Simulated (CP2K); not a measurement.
# GaAs (F-43m) in CP2K: notebook, part 2 of 2

CP2K 2026.2.

### 4 Band structure, PBE

Contents of gaas_bands.inp:

```
&GLOBAL
  PROJECT gaas_bands
  RUN_TYPE ENERGY_FORCE
  PRINT_LEVEL LOW
&END GLOBAL
&FORCE_EVAL
  METHOD QS
  STRESS_TENSOR ANALYTICAL
  &DFT
    BASIS_SET_FILE_NAME BASIS_MOLOPT
    POTENTIAL_FILE_NAME GTH_POTENTIALS
    &MGRID
      CUTOFF 450
      REL_CUTOFF 60
      NGRIDS 5
    &END MGRID
    &QS
      METHOD GPW
      EPS_DEFAULT 1.0E-10
    &END QS
    &KPOINTS
      SCHEME MONKHORST-PACK 8 8 8
      GAMMA_CENTERED T
      SYMMETRY T
      SYMMETRY_BACKEND SPGLIB
    &END KPOINTS
    &SCF
      SCF_GUESS ATOMIC
      EPS_SCF 1.0E-6
      MAX_SCF 100
      ADDED_MOS 10
      CHOLESKY OFF
      EPS_EIGVAL 1.0E-7
      &DIAGONALIZATION ON
        ALGORITHM STANDARD
      &END DIAGONALIZATION
      &MIXING ON
        METHOD BROYDEN_MIXING
        ALPHA 0.4
        BETA 1.5
        NBUFFER 8
      &END MIXING
      &SMEAR ON
        METHOD FERMI_DIRAC
        ELECTRONIC_TEMPERATURE 580.23
      &END SMEAR
    &END SCF
    &XC
      &XC_FUNCTIONAL
        &GGA_X_PBE
        &END GGA_X_PBE
        &GGA_C_PBE
        &END GGA_C_PBE
      &END XC_FUNCTIONAL
    &END XC
    &PRINT
      &KPOINTS ON
      &END KPOINTS
      &MULLIKEN ON
      &END MULLIKEN
      &MO ON
        ENERGIES T
        OCCUPATION_NUMBERS T
        &EACH
          QS_SCF 0
        &END EACH
        ADD_LAST NUMERIC
      &END MO
      &LOWDIN ON
      &END LOWDIN
      &HIRSHFELD ON
        SHAPE_FUNCTION DENSITY
      &END HIRSHFELD
      &BAND_STRUCTURE
        FILE_NAME bands.bs
        ADDED_MOS 6
        &KPOINT_SET
          UNITS B_VECTOR
          NPOINTS 10
          SPECIAL_POINT GAMMA 0.00000000 0.00000000 0.00000000
          SPECIAL_POINT X 0.50000000 0.00000000 0.50000000
          SPECIAL_POINT W 0.50000000 0.25000000 0.75000000
          SPECIAL_POINT K 0.37500000 0.37500000 0.75000000
          SPECIAL_POINT GAMMA 0.00000000 0.00000000 0.00000000
          SPECIAL_POINT L 0.50000000 0.50000000 0.50000000
          SPECIAL_POINT U 0.62500000 0.25000000 0.62500000
          SPECIAL_POINT W 0.50000000 0.25000000 0.75000000
          SPECIAL_POINT L 0.50000000 0.50000000 0.50000000
          SPECIAL_POINT K 0.37500000 0.37500000 0.75000000
        &END KPOINT_SET
        &KPOINT_SET
          UNITS B_VECTOR
          NPOINTS 10
          SPECIAL_POINT U 0.62500000 0.25000000 0.62500000
          SPECIAL_POINT X 0.50000000 0.00000000 0.50000000
        &END KPOINT_SET
      &END BAND_STRUCTURE
    &END PRINT
  &END DFT
  &SUBSYS
    &CELL
      A 3.9977696088 0.0000000000 0.0000000000
      B 1.9988848044 3.4621700397 0.0000000000
      C 1.9988848044 1.1540566799 3.2641652169
      PERIODIC XYZ
    &END CELL
    &COORD
      SCALED
      As  0.7500000000 0.7500000000 0.7500000000
      Ga  0.0000000000 0.0000000000 0.0000000000
    &END COORD
    &KIND As
      BASIS_SET DZVP-MOLOPT-SR-GTH-q5
      POTENTIAL GTH-BLYP-q5
    &END KIND
    &KIND Ga
      BASIS_SET DZVP-MOLOPT-SR-GTH-q13
      POTENTIAL GTH-BLYP-q13
    &END KIND
    &PRINT
      &ATOMIC_COORDINATES ON
      &END ATOMIC_COORDINATES
      &CELL ON
      &END CELL
    &END PRINT
  &END SUBSYS
  &PRINT
    &FORCES ON
    &END FORCES
    &STRESS_TENSOR ON
    &END STRESS_TENSOR
  &END PRINT
&END FORCE_EVAL
```

Potentials or basis: GTH_POTENTIALS As GTH-BLYP-q5, Ga GTH-BLYP-q13; DZVP-MOLOPT-SR-GTH basis.

On the command line:

```sh
OMP_NUM_THREADS=1 cp2k.psmp -i gaas_bands.inp -o gaas_bands.out
```

gaas_bands.out:

```text

 CP2K| version string:                                       CP2K version 2026.2
 CP2K| Input file name                                            gaas_bands.inp

 GLOBAL| Force Environment number                                              1
 GLOBAL| Basis set file name                                        BASIS_MOLOPT
 GLOBAL| Potential file name                                      GTH_POTENTIALS
 GLOBAL| MM Potential file name                                     MM_POTENTIAL
 GLOBAL| Coordinate file name                                      __STD_INPUT__
 GLOBAL| Method name                                                        CP2K
 GLOBAL| Project name                                                 gaas_bands
 GLOBAL| Run type                                                   ENERGY_FORCE
 GLOBAL| FFT library                                                       FFTW3
 GLOBAL| Diagonalization library                                       ScaLAPACK
 GLOBAL| Cholesky decomposition library                                ScaLAPACK
 GLOBAL| DGEMM library                                                      BLAS
[... 571 lines left out ...]
 KPOINTS| Number of k-points in set    2                                      11
 KPOINTS| In units of b-vector [2pi/Bohr]
 KPOINTS| Special point     1           U     0.625000     0.250000     0.625000
 KPOINTS| Special point     2           X     0.500000     0.000000     0.500000

 ENERGY| Total FORCE_EVAL ( QS ) energy [hartree]            -80.761248638212805

 FORCES| Atomic forces [hartree/bohr]
 FORCES|   Atom     x               y               z               |f|
 FORCES|      1 -5.41135718E-05 -3.12577903E-05 -2.20320443E-05   6.62626523E-05
 FORCES|      2 -3.78228736E-05 -2.18217253E-05 -1.55006303E-05   4.63360227E-05
 FORCES| Sum    -9.19364454E-05 -5.30795156E-05 -3.75326745E-05
 FORCES| Total atomic force                                       1.12598608E-04

 STRESS| Analytical stress tensor [bar]
 STRESS|                        x                   y                   z
 STRESS|      x        3.62751422743E+04   5.30535106303E+02   3.74886842759E+02
 STRESS|      y        5.30535106303E+02   3.56626698922E+04   2.16730981636E+02
 STRESS|      z        3.74886842759E+02   2.16730981636E+02   3.55097399144E+04
 STRESS| 1/3 Trace                                             3.58158506936E+04
 STRESS| Determinant                                           4.59212046891E+13

 STRESS| Eigenvectors and eigenvalues of the analytical stress tensor [bar]
 STRESS|                        1                   2                   3
 STRESS| Eigenvalues   3.53562207905E+04   3.53567580403E+04   3.67345732500E+04
 STRESS|      x          -0.315002442511     -0.483925280299      0.816449498928
 STRESS|      y           0.847494734244      0.243815189297      0.471494251181
 STRESS|      z          -0.427230776795      0.840458491869      0.333321746672
```

bands.bs:

```text
# Set 1: 10 special points, 91 k-points, 25 bands
#  Special point 1          0.00000000     0.00000000     0.00000000  GAMMA
#  Special point 2          0.50000000     0.00000000     0.50000000  X
#  Special point 3          0.50000000     0.25000000     0.75000000  W
#  Special point 4          0.37500000     0.37500000     0.75000000  K
#  Special point 5          0.00000000     0.00000000     0.00000000  GAMMA
#  Special point 6          0.50000000     0.50000000     0.50000000  L
#  Special point 7          0.62500000     0.25000000     0.62500000  U
#  Special point 8          0.50000000     0.25000000     0.75000000  W
#  Special point 9          0.50000000     0.50000000     0.50000000  L
#  Special point 10         0.37500000     0.37500000     0.75000000  K
#  Point 1      Spin 1:     0.00000000     0.00000000     0.00000000       0.01098901
#   Band    Energy [eV]     Occupation
       1   -10.40400641     2.00000000
       2   -10.40400509     2.00000000
       3   -10.40378883     2.00000000
       4   -10.32178659     2.00000000
       5   -10.32178634     2.00000000
       6    -8.47812038     2.00000000
[... 1427 lines left out ...]
       3   -10.37961827     2.00000000
       4   -10.31993074     2.00000000
       5   -10.31710221     2.00000000
       6    -6.61753052     2.00000000
[... 12 lines left out ...]
      19    20.93770449     0.00000000
      20    25.39161217     0.00000000
      21    29.36
```

What came out:

```
Free energy             : -2197.6253 eV
Pressure                : 3.6 GPa
Band gap on the k mesh  : 0.46 eV, direct
Band gap along the path : 0.46 eV, direct
Mulliken charges        : As -0.17; Ga +0.17 e
Hirshfeld charges       : As -0.13; Ga +0.13 e
```

Levels at the corners of the path, in eV from the valence-band top:
```
point  band 7  band 8  band 9  band 10  band 11  band 12
    Γ    0.00    0.00    0.00     0.46     3.74     3.74
    X   -6.88   -2.71   -2.71     1.57     1.67    10.42
    W   -6.70   -3.55   -3.38     4.65     4.86     5.59
    K   -6.70   -3.89   -2.29     2.00     4.74     8.28
    Γ    0.00    0.00    0.00     0.46     3.74     3.74
    L   -6.69   -1.16   -1.16     0.98     4.74     4.74
    U   -6.70   -3.89   -2.29     2.00     4.74     8.28
    W   -6.70   -3.55   -3.38     4.65     4.86     5.59
    L   -6.69   -1.16   -1.16     0.98     4.74     4.74
    K   -6.70   -3.89   -2.29     2.00     4.74     8.28
    U   -6.70   -3.89   -2.29     2.00     4.74     8.28
    X   -6.88   -2.71   -2.71     1.57     1.67    10.42
```

Caveat: Mulliken charges move with the basis; the potentials were made for another functional, which shifts forces and pressure; the basis of atomic orbitals isn't converged, which shifts pressures, moduli and gaps; the run breaks the cell's symmetry a little.

### 5 The runs side by side

```csv
potentials or basis,gap on the mesh (eV),pressure (GPa)
"GTH_POTENTIALS As GTH-PBE-q5, Ga GTH-PBE-q13; DZVP-MOLOPT-SR-GTH basis",0.50,4.2
"GTH_POTENTIALS As GTH-PADE-q5, Ga GTH-PADE-q13; DZVP-MOLOPT-SR-GTH basis",0.54,2.0
"GTH_POTENTIALS As GTH-BLYP-q5, Ga GTH-BLYP-q13; DZVP-MOLOPT-SR-GTH basis",0.46,3.6
```

Alike in all rows: task band structure; level PBE; no spin polarisation; cell as given; k mesh 8 × 8 × 8; smearing fermi-dirac 0.05 eV.

Caveats: the basis of atomic orbitals isn't converged, which shifts pressures, moduli and gaps; the run breaks the cell's symmetry a little; the potentials were made for another functional, which shifts forces and pressure (some runs).

Absolute energies hang on the potentials; compare differences alone.

### 6 Against experiment

Step 2. Measured gap of GaAs: 1.412 eV (direct; 300 K; “Evidence of valence band perturbations in GaAsN/GaAs(001): A combined variable-angle spectroscopic ellipsometry and modulated photoreflectance investigation”, 2008, arxiv:0805.2212). This calculation gives 0.50 eV (-0.91 eV). 3 values of this kind are on record (1.412 to 1.51 eV); this one was drawn at random among those near their median, those with a stated uncertainty first. Spin-orbit coupling on As, Ga is left out. The value is that of PBE in an atomic basis (GTH_POTENTIALS As GTH-PBE-q5, Ga GTH-PBE-q13; DZVP-MOLOPT-SR-GTH basis), whose error adds to the functional's,, without temperature or zero-point motion. Semilocal functionals fall short of measured gaps as a rule.

Step 3. A measured gap of GaAs is 1.412 eV (direct; 300 K; “Evidence of valence band perturbations in GaAsN/GaAs(001): A combined variable-angle spectroscopic ellipsometry and modulated photoreflectance investigation”, 2008, arxiv:0805.2212); the calculated 0.54 eV misses it by -0.87 eV. 3 values of this kind are on record (1.412 to 1.51 eV); this one was drawn at random among those near their median, those with a stated uncertainty first. Spin-orbit coupling on As, Ga is left out. The value is that of PBE in an atomic basis (GTH_POTENTIALS As GTH-PADE-q5, Ga GTH-PADE-q13; DZVP-MOLOPT-SR-GTH basis), whose error adds to the functional's,, without temperature or zero-point motion. Semilocal functionals fall short of measured gaps as a rule.

Step 4. A measured gap of GaAs is 1.412 eV (direct; 300 K; “Evidence of valence band perturbations in GaAsN/GaAs(001): A combined variable-angle spectroscopic ellipsometry and modulated photoreflectance investigation”, 2008, arxiv:0805.2212); the calculated 0.46 eV misses it by -0.95 eV. 3 values of this kind are on record (1.412 to 1.51 eV); this one was drawn at random among those near their median, those with a stated uncertainty first. Spin-orbit coupling on As, Ga is left out. The value is that of PBE in an atomic basis (GTH_POTENTIALS As GTH-BLYP-q5, Ga GTH-BLYP-q13; DZVP-MOLOPT-SR-GTH basis), whose error adds to the functional's,, without temperature or zero-point motion. Semilocal functionals fall short of measured gaps as a rule.
